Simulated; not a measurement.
# A plane-wave run on OsSe2

The input, for the program (plane waves, PAW):

```yaml
crystal:
  lattice:
    - [6.01217, 0.0, 0.0]
    - [0.0, 6.01217, 0.0]
    - [0.0, 0.0, 6.01217]
  atoms:
    - { symbol: Os, position: [0.0, 0.0, 0.0] }
    - { symbol: Os, position: [0.5, 0.0, 0.5] }
    - { symbol: Os, position: [0.5, 0.5, 0.0] }
    - { symbol: Os, position: [0.0, 0.5, 0.5] }
    - { symbol: Se, position: [0.382, 0.382, 0.382] }
    - { symbol: Se, position: [0.118, 0.618, 0.882] }
    - { symbol: Se, position: [0.882, 0.118, 0.618] }
    - { symbol: Se, position: [0.618, 0.882, 0.118] }
    - { symbol: Se, position: [0.618, 0.618, 0.618] }
    - { symbol: Se, position: [0.882, 0.382, 0.118] }
    - { symbol: Se, position: [0.118, 0.882, 0.382] }
    - { symbol: Se, position: [0.382, 0.118, 0.882] }
  symmetry: { tolerance: 0.0003 }
kpoints:
  mp_grid: { grid: [6, 6, 6], shift: [0, 0, 0] }
  band_path:
    path:
      - [0.0, 0.0, 0.0]
      - [0.0, 0.5, 0.0]
      - [0.5, 0.5, 0.0]
      - [0.0, 0.0, 0.0]
      - [0.5, 0.5, 0.5]
      - [0.0, 0.5, 0.0]
      - [0.5, 0.5, 0.5]
      - [0.5, 0.5, 0.0]
      - [0.5, 0.0, 0.0]
    npoints: 7
magnetization:
  spin_polarized: false
scf:
  occupations: { method: fermi_dirac }
  lower_state_search: "off"
  max_iter: 200
hamiltonian:
  pseudopotentials: { kind: paw }
  xc: pbe
basis:
  ecutwfc: 420
  fft_grid_basis: typed
output:
  forces: true
  stress: true
  eigenvalues: true
  bader: true
  populations: true
  elf: true
  write_potential: true
  volumetric_format: npy
  dos:
    e_range: [-12, 8]
    de: 0.05
    projected: { site_lists: { Os: [Os], Se: [Se] } }
checkpoint:
  read: saved_state
```

The run starts from an earlier solution of this cell. 

Output (shortened):

```
Pseudopotentials: kind: paw
Pseudopotential: Os, paw, valence charge 16, recommended cutoff 420 eV (normal), Os.paw
Pseudopotential: Se, paw, valence charge 16, recommended cutoff 420 eV (normal), Se.paw
Functional definition: PBE
  exchange = pbe_x(kappa = kappa, mu = beta*pi^2/3)
  correlation = pbe_c(beta = beta)
Crystal: 12 atoms, lattice volume = 217.317 Å³
Basis set: ecut = 420 eV, 4169 PW (Γ), exchange–correlation on 90×90×90 points (8 copies of the dense FFT grid, shifted against one another)
Bands: 116, of which v1, the nominal top of the filled ones, is band 96 counted from 1 (95 counted from 0)
Symmetry: 24 space group operations
Space group: Pa-3 (ITA 205), of the structure as read, at distance tolerance 1.8e-3 Å
k-points: 24 of 216
Initial density: read from a saved state, or passed on in memory by an earlier SCF of this step, an earlier step, the calling program or the single point that the run made first
Functional: x = pbe(κ = 0.804, μ = 0.2195), c = pbe(β = 0.0667)
SCF iter   1: F=—  Δρ=7.61e-4  dr2=6.68e-4
SCF iter   2: F=—  Δρ=4.17e-4  dr2=2.27e-4
SCF iter   3: F=—  Δρ=5.72e-5  dr2=6.55e-6
SCF iter   4: F=—  Δρ=1.80e-5  dr2=4.21e-7
SCF iter   5: F=-89292.7426 eV  Δρ=7.76e-6  dr2=6.63e-8
SCF iter   6: F=-89292.7426 eV  Δρ=9.98e-7  dr2=1.66e-9
Free energy (F): -89292.7426 eV
Harris-Foulkes:  -89292.7426 eV  (|F-HF|=1.14e-9)
Internal energy: -89292.7280 eV  (E = F + TS)
E sigma→0 (E₀):  -89292.7353 eV
Entropy (-TS):   -0.0146 eV (-1.214 meV/atom)
Fermi energy:    15.0582 eV
--- Per-component energies (eV) ---
  E_band       = -3210.6981
  E_kinetic    = 3212.6790
  E_local      = -21059.3185  (includes V_loc(G=0)·N_el)
  E_nonlocal   = -4759.5298
  E_hartree    = 10216.0301
  E_xc         = -1902.6135
  E_vxc        = -1925.5263  (∫ρ·V_xc dr)
  E_paw        = -51351.9442  (= ΣΔE_a)
  E_vpaw       = 888.9382  (= ΣTr[D̂ρ^β])
  E_aug_tail   = -0.0048  (compensation charges beyond the density's cutoff)
  E_ewald      = -23648.0264
  E_smearing   = -0.0146  (= −TS)
--- Forces (eV/Å), atoms counted from 1 ---
  atom   1  Os     0.0000     0.0000     0.0000
  atom   2  Os     0.0000     0.0000     0.0000
  atom   3  Os     0.0000     0.0000     0.0000
  atom   4  Os     0.0000     0.0000     0.0000
  atom   5  Se    -0.3966    -0.3966    -0.3966
  atom   6  Se     0.3966     0.3966    -0.3966
  atom   7  Se    -0.3966     0.3966     0.3966
  atom   8  Se     0.3966    -0.3966     0.3966
  atom   9  Se     0.3966     0.3966     0.3966
  atom  10  Se    -0.3966    -0.3966     0.3966
  atom  11  Se     0.3966    -0.3966    -0.3966
  atom  12  Se    -0.3966     0.3966    -0.3966
--- Stress (GPa, compression-positive) ---
       -0.2629       0.0000       0.0000
        0.0000      -0.2629       0.0000
        0.0000       0.0000      -0.2629
  P = ⅓ Tr σ = -0.2629 GPa (-2.629 kbar)
--- Bader charges: 12 sites ---
  site symbol  charge [e]  shift [e]
     0     Os      0.3210     0.0045
     1     Os      0.3210     0.0045
     2     Os      0.3210     0.0045
     3     Os      0.3210     0.0045
     4     Se     -0.1605     0.0022
     5     Se     -0.1605     0.0022
     6     Se     -0.1605     0.0022
     7     Se     -0.1605     0.0022
     8     Se     -0.1605     0.0022
     9     Se     -0.1605     0.0022
    10     Se     -0.1605     0.0022
    11     Se     -0.1605     0.0022
```

Total energies depend on the potentials used, so only differences within one code and one set of settings carry meaning.

Origin: a database entry at a rescaled volume.

Timing: the run behind this (12 atoms in its input) took 2.1 min of wall time on one thread (processor not recorded). The program was a development build.
